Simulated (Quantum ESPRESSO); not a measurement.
## CuO (Tenorite): equation of state with PBE

CuO (Tenorite):

```xyz
4
Lattice="2.3418 -1.7113 0.0000 2.3418 1.7113 0.0000 -0.8500 0.0000 5.0579" Properties=species:S:1:pos:R:3 pbc="T T T"
Cu    0.7459   -0.8557    2.5289
Cu    1.1709    0.8557    0.0000
O     1.7043    0.2793    3.7934
O     2.1293   -0.2793    1.2645
```

```yaml
Program: Quantum ESPRESSO 7.5
Task: equation of state
Functional: PBE
Potentials_or_basis: SSSP 1.3 efficiency PBE
Cutoff: 748 eV
Density_cutoff: 5987 eV
k_mesh: 10 × 10 × 5
Occupations: fermi-dirac, width 0.05 eV
Spin: no spin polarisation
```

```yaml
Equilibrium_volume: 10.48 Å³/atom
Bulk_modulus_at_fixed_shape_and_positions: 163 GPa
Pressure_derivative_of_the_bulk_modulus: 4.7
```

Energy against volume, from the lowest point:
| volume (Å³/atom) | energy (meV/atom) |
| --- | --- |
| 9.527 | 52.81 |
| 9.730 | 31.44 |
| 9.932 | 16.07 |
| 10.135 | 6.07 |
| 10.338 | 0.89 |
| 10.540 | 0.00 |
| 10.743 | 2.98 |

All runs of the series together: 12 min on 1 thread of Arm Neoverse V1, on a shared host.

Caveat: the cell was scaled at fixed shape and fractional positions, which overstates the stiffness of a crystal with free parameters, most of all of layers and chains; the run has no spin polarisation.
